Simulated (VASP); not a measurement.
Input of a VASP 6.6.1 run:

POSCAR

```
K2S
1.0
    0.0000000000      3.7069394613      3.7069394613
    3.7069394613      0.0000000000      3.7069394613
    3.7069394613      3.7069394613      0.0000000000
K S
2 1
Direct
    0.2500000000      0.2500000000      0.2500000000
    0.7500000000      0.7500000000      0.7500000000
    0.0000000000      0.0000000000      0.0000000000
```

File INCAR.step1:

```
ALGO = Normal
EDIFF = 1E-5
ENCUT = 520
GGA = PE
ISIF = 2
ISMEAR = -1
LASPH = True
LCHARG = False
LREAL = False
LWAVE = True
NELM = 60
PREC = Accurate
SIGMA = 0.05
```

INCAR.step2

```
AEXX = 0.25
ALGO = Normal
EDIFF = 1E-7
ENCUT = 520
GGA = PE
HFSCREEN = 0.6
ISIF = 2
ISMEAR = -1
ISTART = 1
LASPH = True
LCHARG = False
LHFCALC = True
LREAL = False
LWAVE = False
NELM = 60
PREC = Accurate
PRECFOCK = Fast
SIGMA = 0.05
```

Contents of KPOINTS:

```
k-points
0
Gamma
  3 3 3
```

Potentials or basis: VASP PAW PBE potentials, release 64 (K_sv, S).

The run is started by

```sh
$ cat potpaw_PBE.64/K_sv/POTCAR potpaw_PBE.64/S/POTCAR > POTCAR
$ cp INCAR.step1 INCAR
$ mpirun -np 1 vasp_std > vasp.out
$ cp INCAR.step2 INCAR
$ mpirun -np 1 vasp_std > vasp.out
```

What does it give for the band gap on the k mesh?

2.73 eV, indirect (least direct gap 2.89 eV).

What does it give for the pressure?

0.2 GPa.

Caveat: the k mesh is coarse (spacing up to 0.49 Å⁻¹), so the values aren't converged, least of all with exact exchange; the PAW data sets were made with another functional, which shifts forces and pressure a little; an odd mesh through Γ misses points on the zone boundary, where band edges often lie.

The HSE(alpha single point behind this (3 atoms in its input) took 2.3 min (wall time) on one MPI rank of Intel Xeon Platinum 8488C (Sapphire Rapids). The host was shared with other jobs, which can slow a run.
